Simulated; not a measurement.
**Compressing PdSb: a fit and a missing row**

PdSb, P6_3/mmc, a = 4.145 Å, c = 5.684 Å. The structure is a COD entry; whether it is the stable form wasn't checked. The program: PBE, PAW, 420 eV, Γ-centred 12×12×8 mesh on 4 atoms, Gaussian smearing 0.10 eV; no spin polarisation. Shape and atoms are relaxed at each volume; pressure is positive in compression.

| V (Å³/atom) | P (GPa) |
| --- | --- |
| 18.609 | 18.35 |
| 19.244 | ? |
| 19.878 | 7.48 |
| 20.512 | 3.38 |
| 21.147 | -0.03 |
| 21.781 | -2.87 |
| 22.416 | -5.23 |
| 23.262 | -7.76 |

Task: Take V0 = 21.147 Å³/atom, count pressures from its P0 = -0.03 GPa, fit the third-order Birch–Murnaghan form to the other rows, and predict the missing pressure.

Result: With the Eulerian strain f = ½[(V0/V)^(2/3) − 1] and y = (P − P0)/[3f(1 + 2f)^(5/2)], the form is the line y = B0 + 1.5 B0 (B0′ − 4) f. Rows (f, y): 0.04449, 111.3; 0.02106, 107.2; 0.01027, 105.2; -0.00975, 102.0; -0.01905, 100.3; -0.03079, 98.1. Means f = 0.002705, y = 104.02; Σ(Δf)² = 0.003890, ΣΔfΔy = 0.6759; the slope is their ratio. y = 103.5 + 173.7 f GPa, so B0 = 103.5 GPa and B0′ = 4 + 2 × (173.7)/(3 × 103.5) = 5.12. At V = 19.244, f = 0.03244, y = 109.13 and P = 12.40 GPa. The run gave 12.42 GPa, so the fit is 0.02 GPa too low, a small miss on the scale of the series.

Wall time of the runs with 4 atoms in the input, where recorded: PBE fixed-volume relaxation (7 runs), 58 s to 1.9 min each on one thread of Intel Xeon at 2.5 GHz (Skylake/Cascade Lake); PBE cell relaxation, 75 s on one thread of Arm Neoverse V1. The times give a sense of scale, and aren't a controlled comparison. The hosts were shared, and the program was a development build.
